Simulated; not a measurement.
Starting structure of a cell relaxation (symmetry kept):

```
Ir W
1.0
     4.47629    0.00000    0.00000
     0.00000    2.78723    0.00000
     0.00000    0.00000    4.85331
Ir W
2 2
Direct
  0.25000 0.50000 0.67579
  0.75000 0.50000 0.32421
  0.25000 0.00000 0.17351
  0.75000 0.00000 0.82649
```

Level of theory: DFT PBE, scalar-relativistic, plane waves, PAW.

Plane waves to 420 eV, a k mesh through Γ of 10×16×10 on the computed 4-atom cell and Gaussian smearing (0.10 eV); no spin polarisation.

Question: What does it relax to?

Answer: The volume rises by 0.01 Å³/atom to 15.14 Å³/atom, and the energy falls by 0.5 meV/atom. Final structure:
```cif
data_structure
_symmetry_space_group_name_H-M 'P 1'
_symmetry_Int_Tables_number 1
_cell_length_a 4.4851
_cell_length_b 2.7820
_cell_length_c 4.8549
_cell_angle_alpha 90.000
_cell_angle_beta 90.000
_cell_angle_gamma 90.000
_cell_volume 60.58
loop_
_atom_site_label
_atom_site_type_symbol
_atom_site_fract_x
_atom_site_fract_y
_atom_site_fract_z
_atom_site_occupancy
Ir1 Ir 0.25000 0.50000 0.67641 1
Ir2 Ir 0.75000 0.50000 0.32359 1
W1 W 0.25000 0.00000 0.17212 1
W2 W 0.75000 0.00000 0.82788 1
```

Course of the relaxation (steps run on the plane waves of an earlier cell, and the basis is chosen afresh near the end, so energy and pressure can step there; trial steps that raised the energy were taken back; energies are free energies):

```
step E − E_final (meV/atom) largest force component (eV/Å) P (GPa) V (Å³/atom)
   1                     0.5                           0.143     0.14        15.14
   2                     1.4                           0.232    -0.19        15.16
   3                     0.0                           0.003    -0.04        15.15
   4                     0.0                           0.000     0.01        15.14
   5                     0.0                           0.000     0.01        15.14
```

Spin–orbit coupling is left out, which can shift energies with elements as heavy as these.

Run time: a run of the PBE cell relaxation behind this (4 atoms in its input) took 88 s of wall time on one thread of Intel Xeon 6975P-C (Granite Rapids). Launch command: `dft run input.yaml --threads 1 --pin off --max-ram 2560MiB --backend cpu --events-out ev --progress --plain --runs-dir out`. The host was shared, and the program was a development build.
